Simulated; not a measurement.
The system is ZrPbO3.

```
Pb Zr O
1.0
     4.20893    0.00000    0.00000
     0.00000    4.20893    0.00000
     0.00000    0.00000    4.20893
Pb Zr O
1 1 3
Direct
  0.50000 0.50000 0.50000
  0.00000 0.00000 0.00000
  0.00000 0.50000 0.00000
  0.00000 0.00000 0.50000
  0.50000 0.00000 0.00000
```

The cell is a database's computed one.

Base run:

| Item | Value |
| --- | --- |
| Program | unnamed code |
| Functional | PBEsol |
| Potentials or basis | all-electron LAPW, scalar-relativistic |
| Cutoff | 317 eV |
| Density cutoff | 1267 eV |
| Basis error allowed | 0.002 eV/atom |
| k mesh | 6 × 6 × 6 |
| Occupations | fermi-dirac, width 0.05 eV |
| Spin | no spin polarisation |

Its results: band gap on the k mesh 2.19 eV, indirect (least direct gap 2.33 eV); pressure -7.4 GPa.

Task: The run is repeated on the same cell with these changes: functional from PBEsol to LDA. What comes out?

Result: Band gap on the k mesh 2.17 eV, indirect (least direct gap 2.32 eV); pressure -11.2 GPa.

LDA binds more tightly than PBEsol, so the same cell stands under less pressure.

Caveats: spin-orbit coupling is left out, which as a rule narrows the gap of such compounds by several tenths of an eV.

Not every run made on this cell is shown here.

Wall-clock times with 5 atoms in the input: LDA band structure, 8.5 s; PBEsol band structure, 8.5 s. They ran on 4 threads of Intel Xeon Platinum 8488C (Sapphire Rapids). The times give a sense of scale, and aren't a controlled comparison. The hosts were shared, so the times are rough. The program was a development build.
